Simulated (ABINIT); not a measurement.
Crystal: MoPt2.

```xyz
3
Lattice="-1.3740 1.9575 4.1190 1.3740 -1.9575 4.1190 1.3740 1.9575 -4.1190" Properties=species:S:1:pos:R:3 pbc="T T T"
Pt    0.0000    0.0000    2.9080
Pt    0.0000    0.0000    5.3300
Mo    0.0000    0.0000    0.0000
```

```yaml
Program: ABINIT 10.8.3 (patched build)
Task: relaxation of cell and atoms
Functional: LDA
Potentials_or_basis: JTH PAW LDA v2.0
Cutoff: 435 eV
k_mesh: 10 × 10 × 10
Occupations: fermi-dirac, width 0.05 eV
Spin: no spin polarisation
```

At the start: pressure 6.7 GPa; volume 14.77 Å³/atom.

Problem. Where does the relaxation end?

Solution. Over 11 steps the energy falls by 191.8 meV/atom and the volume is 14.64 Å³/atom (-0.9 %); space group Immm (No. 71, to 0.05 Å).

Step by step:
| step | energy change (eV) | largest force (eV/Å) | pressure (GPa) | volume (Å³) |
| --- | --- | --- | --- | --- |
| 1 | 0.0000 | 4.8999 | 6.68 | 44.31 |
| 2 | -0.3871 | 1.9154 | -5.23 | 45.22 |
| 3 | -0.5084 | 0.9590 | -1.68 | 44.37 |
| 4 | -0.5590 | 0.1629 | 1.11 | 43.81 |
| 5 | -0.5698 | 0.0537 | 0.61 | 43.84 |
| 6 | -0.5743 | 0.0797 | -0.22 | 43.94 |
| 7 | -0.5751 | 0.0286 | -0.24 | 43.95 |
| 8 | -0.5754 | 0.0105 | -0.05 | 43.92 |
| 9 | -0.5754 | 0.0147 | 0.04 | 43.91 |
| 10 | -0.5755 | 0.0063 | 0.04 | 43.91 |
| 11 | -0.5755 | 0.0011 | 0.01 | 43.91 |

Final structure:
```
CELL_PARAMETERS angstrom
-1.36722 1.95276 4.11180
1.36722 -1.95276 4.11180
1.36722 1.95276 -4.11180
ATOMIC_POSITIONS crystal
Pt 0.33675 0.33675 0.00000
Pt 0.66325 0.66325 0.00000
Mo 0.00000 0.00000 0.00000
```

Caveat: the atomic spheres overlap.

Run time: the LDA cell relaxation behind this (3 atoms in its input) needed 9.4 min of wall time on 4 MPI ranks of Arm Neoverse V2. Command: `mpirun --bind-to none -np 4 abinit run.abi > log 2>&1`. The host was shared, so the time is rough.
